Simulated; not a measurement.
In2Bi: strain energy, fitted

In2Bi, P6_3/mmc, a = 5.641 Å, c = 6.359 Å. The structure is a COD entry; whether it is the stable form wasn't checked. The program: r2SCAN, PAW, 500 eV, Γ-centred 6×6×6 mesh on 6 atoms, Gaussian smearing 0.10 eV; no spin polarisation. Series: biaxial strain in the a-b plane, c and atoms relaxed; x is the strain in per cent. y is the free energy over the unstrained cell, V0 = 29.211 Å³/atom.

| x (%) | y (meV/atom) |
| --- | --- |
| -4.5 | ? |
| -3.0 | 3.22 |
| -1.5 | 1.50 |
| 0.0 | 0.00 |
| 1.5 | 2.29 |
| 3.0 | 10.38 |
| 4.5 | 24.29 |

Task: Fit y = c2 x² + c3 x³ to the other rows, turn c2 into a modulus, and predict the missing energy.

Result: Least squares on the rows shown. y = 0.71912 x² + 0.11063 x³. In eV per unit strain² c2 is 7.191; M is the biaxial modulus (E = M V0 ε²): 7.191 × 160.2 / (29.211) = 39 GPa. With a term in x⁴ added, the coefficient of x² becomes 0.8760, 22 % more, which shows how far this figure hangs on the form. At x = -4.5 the fit asked for gives 4.48 meV/atom. The run gave 9.52 meV/atom, so the fit is 5.04 meV/atom too low, 21 % of the span of the series, against an rms of 0.49 meV/atom on the fitted rows. The row lies outside the fitted range. With a term in x⁴ added, a fit to the same known rows predicts 0.18 meV/atom, further off still.

Spin–orbit coupling is left out, which can shift energies with elements as heavy as these.

Wall time of the runs with 6 atoms in the input, where recorded: r2SCAN single point, 26 s; r2SCAN cell relaxation (6 runs), 83 s to 3.6 min each. They ran on one thread of Arm Neoverse V2. Launch command: `dft run input.yaml --threads 1 --pin off --max-ram 2560MiB --backend cpu --events-out ev --progress --plain --runs-dir out`. Each time covers all that its run computed. The hosts were shared, and the program was a development build.
